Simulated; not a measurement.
# YSi2: equation of state with PBE

YSi2:

```
Y Si
1.0
     2.80695   -2.80575    0.00000
     2.80695    2.80575    0.00000
    -2.70330    0.00000    7.31417
Y Si
2 4
Direct
  0.37446 0.62554 0.25000
  0.62554 0.37446 0.75000
  0.79141 0.04300 0.08513
  0.20859 0.95700 0.91487
  0.95700 0.20859 0.41487
  0.04300 0.79141 0.58513
```

The cell comes from a database or a generator and needn't be the stable form of this composition.

```json
{"Program": "unnamed code", "Task": "equation of state", "Functional": "PBE", "Potentials or basis": "built-in PAW", "Cutoff": "420 eV", "Density cutoff": "1680 eV", "k mesh": "7 × 7 × 4", "Occupations": "fermi-dirac, width 0.05 eV", "Spin": "no spin polarisation"}
```

```
Equilibrium volume                        : 19.33 Å³/atom
Bulk modulus at fixed shape and positions : 86 GPa
Pressure derivative of the bulk modulus   : 4.5
```

Energy against volume, from the lowest point:
```tsv
volume (Å³/atom)	energy (meV/atom)
18.049	25.62
18.433	11.98
18.817	3.63
19.201	0.00
19.585	0.61
19.969	5.00
20.353	12.81
```

All runs of the series together: 30 s on 2 threads of Intel(R) Xeon(R) CPU @ 2.80GHz (Skylake/Cascade Lake) (shared host).

Caveat: the cell was scaled at fixed shape and fractional positions, which overstates the stiffness of a crystal with free parameters, most of all of layers and chains.
